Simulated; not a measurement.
Infrared modes and screening in NaCuO2 (C2/m)

Perturbation theory with PBEsol in a PAW code on the PBEsol cell, ground state and force constants on an 8×8×4 mesh. The values are computed, spin-unpolarised, and not measurements.

It is monoclinic, C2/m (No. 12); a = 6.490 Å, b = 2.736 Å, c = 6.057 Å, β = 120.7° in the conventional setting, 11.56 Å³ an atom. Na has 6 O at 2.37–2.38 Å; Cu has 4 O at 1.83 Å; O has 2 Cu at 1.83 Å and 3 Na at 2.37–2.38 Å.

```xyz
4
Lattice="3.2449 -1.3680 0.0134 3.2449 1.3680 0.0134 -3.1123 0.0000 5.1956" Properties=species:S:1:pos:R:3 pbc="T T T"
Na   -1.5562    0.0000    2.5978
Cu    0.0000    0.0000    0.0000
O     3.0189    0.0000    1.2049
O     0.3586    0.0000    4.0176
```

Optical modes without the longitudinal term:
```tsv
ω (cm⁻¹)	degeneracy	IR intensity, summed over the level ((D/Å)²/amu)
145	1	0.79
162	1	0.00
190	1	0.54
246	1	2.76
323	1	3.10
494	1	0.00
600	1	26.20
612	1	0.00
654	1	3.13
```

The zone-centre optical frequencies run from 145 to 654 cm⁻¹, none imaginary (the rest of the zone wasn't tested). With the long-range field the highest mode reaches 703 cm⁻¹. The program warns that the force constants, and all that is formed from them, aren't settled on this k mesh. Of the real levels 6 are infrared active, the strongest at 600 cm⁻¹.

The electronic dielectric tensor ε∞ is a tensor with principal values 3.10, 4.74, 9.09. With the ions relaxed, ε⁰ is a tensor with principal values 5.0, 7.4, 14.2. Born charges, averaged over directions: Na +1.20, Cu +1.84, O -1.52 e.

For comparison, on the r2SCAN cell the mean ε∞ is 5.02 with r2SCAN (ground state on 8×8×4; least gap 0.86 eV), 5.55 with PBE (ground state on 8×8×4; least gap 0.51 eV).

Cost: 8 timed runs behind this took 13 s to 6.1 min of wall time each (median 93 s), on 2 threads of Arm Neoverse N1. Among them: PBE band structure (4 atoms), 13 s; r2SCAN single point (4 atoms), 30 s; PBEsol relaxation (4 atoms), 50 s; PBE relaxation (4 atoms), 77 s; r2SCAN relaxation (4 atoms), 1.8 min; PBEsol phonon run, 5 min. Each time covers all that its run computed. The hosts were shared, so the times are rough. The program was a development build.
